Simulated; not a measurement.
The system is ZnCdSeS.

```
Cd Se Zn S
1.0
     4.10752    0.00000    0.00000
    -2.05376    3.55722    0.00000
     0.00000    0.00000    6.82765
Cd Se Zn S
1 1 1 1
Cartesian
  0.0000 0.0000 3.5297
  0.0000 2.3715 2.4140
  0.0000 2.3715 6.7560
  0.0000 0.0000 6.0900
```

The cell comes from a database or a generator and needn't be the stable form of this composition.

```yaml
Program: an electronic-structure code
Task: single point
Functional: PBE
Potentials_or_basis: built-in PAW
Cutoff: "420 eV (not typed: the program's choice for these potentials)"
k_mesh: 8 × 8 × 4
Occupations: fermi-dirac, width 0.05 eV
Spin: no spin polarisation
```

On this cell: pressure -0.4 GPa; largest force 0.037 eV/Å; band gap on the k mesh 0.58 eV, direct.

The same run follows on a disturbed copy (atoms moved at random, drawn with an rms of 0.05 Å):

```xyz
4
Lattice="4.1075 0.0000 0.0000 -2.0538 3.5572 0.0000 0.0000 0.0000 6.8276" Properties=species:S:1:pos:R:3 pbc="T T T"
Cd   -0.0179   -0.0087    3.5208
Se    0.0456    2.3315    2.3872
Zn   -0.0109    2.3844    6.7492
S     0.0146    0.0366    6.0777
```

What does the disturbed cell give?

The energy moves by +4.0 meV/atom; pressure -0.4 GPa; largest force 0.357 eV/Å; band gap on the k mesh 0.56 eV, direct.

Forces on the atoms (eV/Å):
```
Cd   0.277 -0.126 -0.023
Se  -0.296  0.172  0.100
Zn   0.078  0.062 -0.033
S   -0.059 -0.109 -0.044
```

Stress tensor (GPa, compression positive):
```
-1.01  0.60  0.46
 0.60 -0.11 -0.13
 0.46 -0.13 -0.14
```

Timing: of two timed runs behind this (PBE single point; inputs of 4 atoms), the shorter took 5 s of wall time and the longer 18 s, on 2 threads of Arm Neoverse V1. Launch command: `dft run input.yaml --threads 2 --pin off --max-ram 5120MiB --backend cpu --events-out ev --progress --plain --runs-dir out`. The hosts were shared with other jobs. The program was a development build.
